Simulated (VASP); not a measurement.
Input of a VASP 6.6.1 run:

Contents of POSCAR:

```
SiC
1.0
    0.0000000000      2.1790000000      2.1790000000
    2.1790000000      0.0000000000      2.1790000000
    2.1790000000      2.1790000000      0.0000000000
Si C
1 1
Direct
    0.0000000000      0.0000000000      0.0000000000
    0.7500000000      0.7500000000      0.7500000000
```

File INCAR.step1:

```
ALGO     = Fast           # electronic algorithm
EDIFF    = 1E-6           # SCF threshold, eV
ENCUT    = 520            # plane-wave cutoff, eV
GGA      = RE             # functional
ISIF     = 2              # what is computed and relaxed
ISMEAR   = -1             # smearing method
LASPH    = True           # aspherical terms in the spheres
LCHARG   = True           # write CHGCAR
LREAL    = False          # projectors in reciprocal space
LWAVE    = False          # write WAVECAR
NELM     = 100            # most SCF steps
PREC     = Accurate       # precision mode
SIGMA    = 0.05           # smearing width, eV
```

The input KPOINTS.step1:

```
k-points
0
Gamma
  10 10 10
```

File INCAR.step2:

```
ALGO     = Fast           # electronic algorithm
EDIFF    = 1E-6           # SCF threshold, eV
ENCUT    = 520            # plane-wave cutoff, eV
GGA      = RE             # functional
ICHARG   = 11             # starting density
ISIF     = 2              # what is computed and relaxed
ISMEAR   = 0              # smearing method
LASPH    = True           # aspherical terms in the spheres
LCHARG   = False          # write CHGCAR
LREAL    = False          # projectors in reciprocal space
LWAVE    = False          # write WAVECAR
NELM     = 100            # most SCF steps
PREC     = Accurate       # precision mode
SIGMA    = 0.05           # smearing width, eV
```

KPOINTS.step2

```
path GXWKGLUWLK,UX
20
line-mode
reciprocal
 0.0000000000  0.0000000000  0.0000000000  G
 0.5000000000  0.0000000000  0.5000000000  X

 0.5000000000  0.0000000000  0.5000000000  X
 0.5000000000  0.2500000000  0.7500000000  W

 0.5000000000  0.2500000000  0.7500000000  W
 0.3750000000  0.3750000000  0.7500000000  K

 0.3750000000  0.3750000000  0.7500000000  K
 0.0000000000  0.0000000000  0.0000000000  G

 0.0000000000  0.0000000000  0.0000000000  G
 0.5000000000  0.5000000000  0.5000000000  L

 0.5000000000  0.5000000000  0.5000000000  L
 0.6250000000  0.2500000000  0.6250000000  U

 0.6250000000  0.2500000000  0.6250000000  U
 0.5000000000  0.2500000000  0.7500000000  W

 0.5000000000  0.2500000000  0.7500000000  W
 0.5000000000  0.5000000000  0.5000000000  L

 0.5000000000  0.5000000000  0.5000000000  L
 0.3750000000  0.3750000000  0.7500000000  K

 0.6250000000  0.2500000000  0.6250000000  U
 0.5000000000  0.0000000000  0.5000000000  X
```

Potentials or basis: VASP PAW PBE potentials, release 64 (Si, C).

Run with:

```bash
$ cat potpaw_PBE.64/Si/POTCAR potpaw_PBE.64/C/POTCAR > POTCAR
$ cp INCAR.step1 INCAR
$ cp KPOINTS.step1 KPOINTS
$ mpirun -np 1 vasp_std > vasp.out
$ cp INCAR.step2 INCAR
$ cp KPOINTS.step2 KPOINTS
$ mpirun -np 1 vasp_std > vasp.out
```

(1) Estimate the band gap on the k mesh.

(2) Estimate the band gap along the path.

## Answers

(1) 1.36 eV, indirect (least direct gap 4.54 eV).

(2) 1.36 eV, indirect (least direct gap 4.54 eV).

Caveat: the log is that of the step along the path at fixed density, whose energy, stress, charges and moments have no meaning.

**The experiment to reproduce.**

“Insight into the structural, elastic and electronic properties of a new orthorhombic 6O-SiC polytype”, 2020, pmc:7200658 quotes, for a bulk crystal of SiC: band gap 2.4 eV (indirect).

Measured gap of SiC: 2.4 eV (indirect; quoted in “Insight into the structural, elastic and electronic properties of a new orthorhombic 6O-SiC polytype”, 2020, pmc:7200658). This calculation gives 1.36 eV (-1.04 eV). The value is that of revPBE, without temperature or zero-point motion. Semilocal functionals fall short of measured gaps as a rule.

Timing: the revPBE band structure behind this (2 atoms in its input) took 14 s of wall time on one MPI rank of Intel Xeon Platinum 8375C (Ice Lake). The host was shared with other jobs.
